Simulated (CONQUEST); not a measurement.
Crystal: TiPbO3.

```xyz
5
Lattice="3.9690 0.0000 0.0000 0.0000 3.9690 0.0000 0.0000 0.0000 3.9690" Properties=species:S:1:pos:R:3 pbc="T T T"
Pb    3.9502    3.9429    3.9394
Ti    2.0428    1.9998    1.9689
O     2.0002    2.0081    0.0168
O     3.9286    1.9656    1.9743
O     2.0060    3.9621    1.9671
```

The cell comes from a database or a generator and needn't be the stable form of this composition.

The cell isn't the ideal one: atoms moved at random, drawn with an rms of 0.05 Å.

Program: CONQUEST 1.3. Alike in all runs: task single point; level PBE; no spin polarisation; cell atoms moved at random, drawn with an rms of 0.05 Å; k mesh 7 × 7 × 7; smearing fermi-dirac 0.05 eV.

Question: Order these runs on this cell by their pressure, lowest first.
A. potentials or basis PseudoDojo NC PBE, DZP, multi-site functions of range 12 bohr, grid cutoff 150 Ha
B. potentials or basis PseudoDojo NC PBE, DZP, multi-site functions of range 5 bohr, grid cutoff 150 Ha
C. potentials or basis PseudoDojo NC PBE, DZP, multi-site functions of range 3 bohr, grid cutoff 150 Ha

Answer: B (-10.7 GPa), C (-8.1 GPa), A (1.8 GPa).

Caveats: multi-site functions contract the basis, which raises the energy a little and makes forces and stress less exact; the basis of atomic orbitals isn't converged, which shifts pressures, moduli and gaps.

Cost: 3 timed runs behind this (PBE single point) took 2.9 to 13 min of wall time each, on one thread of Intel Xeon Platinum 8375C (Ice Lake). Launch command: `OMP_NUM_THREADS=1 Conquest`. The hosts were shared, so the times are rough.
